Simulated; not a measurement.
**Ideal shear of a crystal plane in Al$_{3}$GaN$_{4}$**

These are results of DFT r2SCAN, scalar-relativistic, plane waves, PAW, not measurements. Cutoff 500 eV, Γ-centred 5×7×2 k-points, Gaussian smearing of 0.05 eV. No spin polarisation. Energies are free energies at this smearing, counted from the undisturbed cell; pressure is positive in compression.

The undisturbed cell (relaxed at this level; it needn't be the usual structure):

```
Al Ga N
1.0
    -5.03808    0.00000   -0.00006
     0.00000   -3.12495    0.00000
    -0.00658    0.00000   10.82079
Al Ga N
6 2 8
Cartesian
  -2.5226 -1.5625 7.6641
  -2.5193 -1.5625 2.2537
  -5.0350 -1.5625 0.4555
  -5.0383 -1.5625 5.8659
  -5.0382 0.0000 8.5535
  -5.0349 0.0000 3.1431
  -2.5279 0.0000 10.3636
  -2.5246 0.0000 4.9532
  -4.4866 0.0000 10.3642
  -4.4833 0.0000 4.9538
  -4.4247 -1.5625 7.6634
  -4.4214 -1.5625 2.2530
  -1.8875 -1.5625 0.4868
  -1.8908 -1.5625 5.8972
  -1.9025 0.0000 8.5222
  -1.8992 0.0000 3.1118
```

The cut lies on the cell's a–b face, a (0 0 1) plane (indices in the standard cell, whose axes needn't be the Cartesian ones shown) of area 15.74 Å², between layers 0.91 Å apart. Vector c is tilted by f times 1·a + 0·b (length 5.038 Å) with the atoms' Cartesian places fixed: one unrelaxed fault a cell. The traction is dγ/du, the slope of γ against the slip u in Å.

| f | γ (mJ/m²) | traction (GPa) |
| --- | --- | --- |
| 0.0000 | 0 | 0.0 |
| 0.1000 | 1977 | 73.5 |
| 0.2000 | 6701 | 106.4 |
| 0.3000 | 11541 | 81.3 |
| 0.4000 | 14714 | 41.3 |
| 0.5000 | 15599 | -8.5 |
| 0.6000 | 14029 | -47.4 |
| 0.7000 | 11155 | -68.6 |
| 0.8000 | 6667 | -106.0 |
| 0.9000 | 1960 | -72.9 |

Task: Read off the first barrier and the stress needed to climb it, and compare with Frenkel's sinusoid.

Result: The traction changes sign between f = 0.400 and 0.500, so by linear interpolation the first maximum lies at f = 0.483, a slip of 2.43 Å, with γ ≈ 15631 mJ/m², which stands in for the unstable fault energy γ_us, and the steepest sampled slope before it is 106.4 GPa. A sinusoid γ = γ_us sin²(πu/λ) with its maximum there has λ = 4.87 Å and a largest slope πγ_us/λ = 100.9 GPa (1 mJ/m² per Å = 0.01 GPa).

Task: Is there a metastable fault on this line?

Result: Apart from points where γ returns to about zero, no local minimum shows among the samples, so at this sampling the line offers no fault for a dislocation to split on; a fault can still lie off the line.

The cut is rigid; relaxing the faces lowers these energies and usually the stresses.

Cost: 10 runs of about 9.8 core-minutes in all, on Arm Neoverse V1 (shared hosts).